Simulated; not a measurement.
## Equation of state of Ge

Space group I4_1/amd:1 (No. 141). a = 5.149 Å, b = 5.149 Å, c = 2.795 Å, α = 90.00°, β = 90.00°, γ = 90.00°
```json
{"atom": "Ge", "site": "4b", "symmetry": "-4m2", "x": "0.0000", "y": "0.5000", "z": "0.7500"}
```

The runs use the primitive cell with vectors (-2.574, 2.574, 1.397), (2.574, -2.574, 1.397), (2.574, 2.574, -1.397) Å, to which the k mesh refers.

Symmetry: I4_1/amd, No. 141, tetragonal system. Conventional cell: a = 5.149 Å, b = 5.149 Å, c = 2.795 Å, α = 90.00°, β = 90.00°, γ = 90.00°. Around Ge (site symmetry -4m2) lie 6 Ge at 2.67 to 2.79 Å.

Structure from Materials Project entry mp-78 (possibly hypothetical), not relaxed further.

Levels of theory: DFT, r2SCAN, all-electron LAPW, scalar-relativistic; DFT, r2SCAN, PAW with the program's default frozen-core files, scalar-relativistic.

For LAPW: a Γ-centred 16×16×16 k mesh, Fermi–Dirac smearing of 0.05 eV, basis error target 0.5 meV/atom, no spin polarisation. PAW takes a cutoff of 500 eV at this cell (files made with PBE, cores remade for this functional). The runs share mesh, smearing and spin set-up. Plane-wave (PAW) pressures include the program's estimate of the Pulay term.

The cell above is scaled evenly, with fractional coordinates and shape held.

```
V/V(cell)  V (Å³/atom)  P, LAPW (GPa)  P, PAW (GPa)
   0.9405       17.422           6.17          6.23
   0.9800       18.154           2.21          2.27
   1.0000       18.524           0.51          0.57
   1.0200       18.895          -1.01         -0.95
   1.0600       19.636          -3.56         -3.52
```

What do Birch–Murnaghan fits to the pressures give?

LAPW: V0 = 18.65 Å³/atom, B0 = 78 GPa, B0′ = 4.6; PAW: V0 = 18.66 Å³/atom, B0 = 78 GPa, B0′ = 4.6.

PAW's V0 lies 0.07 % from the all-electron value and its B0 -0.1 %. With shape and internal coordinates held, B0 is an upper bound to the relaxed modulus.

Run times: 10 timed runs behind this (inputs of 2 atoms) took 24 to 88 s of wall time each (median 63 s), on one thread (processor not recorded). Launch command: `dft run input.yaml --threads 1 --pin off --max-ram 2048MiB --backend cpu --events-out ev --progress --plain --runs-dir out`. The program was a development build.
